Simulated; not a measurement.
## What is wrong with this input? (ScAl₂)

Intended: ScAl₂, r2SCAN, plane waves and PAW. The input:

```yaml
crystal:
  lattice:
    - [0.0, 1.9990469148, 1.9990469148]
    - [1.9990469148, 0.0, 1.9990469148]
    - [1.9990469148, 1.9990469148, 0.0]
  atoms:
    - { symbol: Sc, position: [0.5, 0.5, 0.5] }
    - { symbol: Sc, position: [0.75, 0.75, 0.75] }
    - { symbol: Al, position: [0.125, 0.125, 0.125] }
    - { symbol: Al, position: [0.625, 0.125, 0.125] }
    - { symbol: Al, position: [0.125, 0.625, 0.125] }
    - { symbol: Al, position: [0.125, 0.125, 0.625] }
basis:
  ecutwfc: 500
kpoints:
  mp_grid: { grid: [8, 8, 8] }
hamiltonian:
  xc: r2scan
scf:
  occupations: { method: gaussian, width: 0.1 }
  max_iter: 94
output:
  forces: true
  stress: true
  eigenvalues: true
```

Command:

```bash
dft run input.yaml --threads 1 --pin off --max-ram 2560MiB --backend cpu --events-out ev --progress --plain --runs-dir out
```

The program printed (HF is the Harris–Foulkes energy, dr2 the density residual in eV):

```text
Pseudopotential: Sc, paw, valence charge 11, recommended cutoff 500 eV (meta_gga)
Pseudopotential: Al, paw, valence charge 3, recommended cutoff 500 eV (meta_gga)
Crystal: 6 atoms, lattice volume = 15.977 Å³
Basis set: ecut = 500 eV, 411 PW (Γ), exchange–correlation on 96×96×96 points (64 copies of the dense FFT grid, shifted against one another)
Bands: 23, of which v1, the nominal top of the filled ones, is band 17 counted from 1 (16 counted from 0)
Symmetry: 48 space group operations
Space group: Fd-3m (ITA 227), of the structure as read, at distance tolerance 2.5e-5 Å
k-points: 29 of 512
PAW frozen core: Sc, regenerated for the run's functional (the file was generated under x = pbe(κ = 0.804, μ = 0.2195), c = pbe(β = 0.0667))
PAW frozen core: Al, regenerated for the run's functional (the file was generated under x = pbe(κ = 0.804, μ = 0.2195), c = pbe(β = 0.0667))
Initial density: superposition of atomic densities, corrected by the library's trained network
SCF iter   1: HF=-6122.521595 eV  Δρ=5.15e-1  dr2=1.94e1  dr2_τ=1.26e1
SCF iter   2: HF=-6132.254106 eV  Δρ=2.93e-1  dr2=4.93e0  dr2_τ=2.41e0
SCF iter   3: HF=-6134.303562 eV  Δρ=1.30e-1  dr2=1.48e0  dr2_τ=2.34e-1
automatic band count: iteration 3 solves 22 bands in place of 23: the levels show a gap, and the empty bands left out lie too high to hold charge; the band table lists the bands solved (type scf.n_extra_bands for more)
SCF iter   4: HF=-6134.596690 eV  Δρ=1.32e-2  dr2=1.42e-2  dr2_τ=2.14e-3
automatic band count: iteration 4 solves 23 bands in place of 22: the levels no longer show a gap clear of their residuals, so the SCF keeps every band
   ...
SCF iter   7: HF=-6134.595225 eV  Δρ=1.86e-4  dr2=2.60e-6  dr2_τ=2.87e-7
SCF iter   8: HF=-6134.595237 eV  Δρ=9.73e-5  dr2=1.36e-6  dr2_τ=9.75e-8
SCF iter   9: F=-6134.595237 eV  HF=-6134.595237 eV  Δρ=2.46e-5  dr2=8.43e-8  dr2_τ=1.20e-8
Error: refused after 9 iterations: one_centre_occupation = 2.76e0 (threshold 2.00e0); read on the Al atom at site 5 (counted from 0), in its partial waves of l = 2. The loop had accepted its state. The figure is how many electrons the atom's PAW partial-wave expansion lays in one spin orbital inside its sphere …
```

Task: What is the cause?
A. A key that the program doesn't know
B. Plain mixing at a large step in a long cell
C. Lattice vectors converted from bohr twice
D. Too few SCF iterations allowed
E. One k-point for a metal

Result: C. Every length is 0.529 of its true value, so the cell is crushed to 15 % of its volume. The cure is the vectors in angstrom.

Mended input, as a difference (which also takes the iteration limit of the reference run):

```diff
 crystal:
   lattice:
-    - [0.0, 1.9990469148, 1.9990469148]
-    - [1.9990469148, 0.0, 1.9990469148]
-    - [1.9990469148, 1.9990469148, 0.0]
+    - [0.0, 3.7776526849, 3.7776526849]
+    - [3.7776526849, 0.0, 3.7776526849]
+    - [3.7776526849, 3.7776526849, 0.0]
 scf:
-  max_iter: 94
```

With the mended input the run converges and gives no gap, a pressure of 0.03 GPa.

The mended run took 22 s on 1 thread of Intel(R) Xeon(R) Processor @ 2.50GHz (Skylake/Cascade Lake), with other jobs on the host, peak memory 0.68 GiB.